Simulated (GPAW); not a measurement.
The system is Pd.

```
Pd
1.0
     0.00000    1.94650    1.94650
     1.94650    0.00000    1.94650
     1.94650    1.94650    0.00000
Pd
1
Direct
  0.00000 0.00000 0.00000
```

```yaml
Program: GPAW 26.7.0
Task: relaxation of cell and atoms
Functional: PBEsol
Dispersion: D3
Potentials_or_basis: PAW data sets generated in the run's folder for this functional
Cutoff: 600 eV
Basis: pw
k_mesh: 12 × 12 × 12
Occupations: fermi-dirac, width 0.05 eV
Spin: no spin polarisation
```

At the start: pressure -8.5 GPa; volume 14.75 Å³/atom.

How do energy, volume and symmetry change on relaxing?

Over 3 steps the energy falls by 17.9 meV/atom and the volume is 14.12 Å³/atom (-4.3 %); space group Fm-3m (No. 225, to 0.05 Å).

The path:
```
step  energy change (eV)  largest force (eV/Å)  pressure (GPa)  volume (Å³)
   1              0.0000                0.0000           -8.55        14.75
   2             -0.0170                0.0000           -2.01        14.26
   3             -0.0179                0.0000            0.17        14.12
```

Final structure:
```
Pd
1.0
     0.00000    1.91838    1.91838
     1.91838    0.00000    1.91838
     1.91838    1.91838    0.00000
Pd
1
Direct
  0.00000 0.00000 0.00000
```

Caveat: the real-space grid changes only in steps as the cell moves; pairwise dispersion overbinds metals, which lowers pressure and volume.

The PBEsol+D3 cell relaxation behind this took 35 s of wall time on one thread of Arm Neoverse V1. The host was shared with other jobs, which can slow a run.
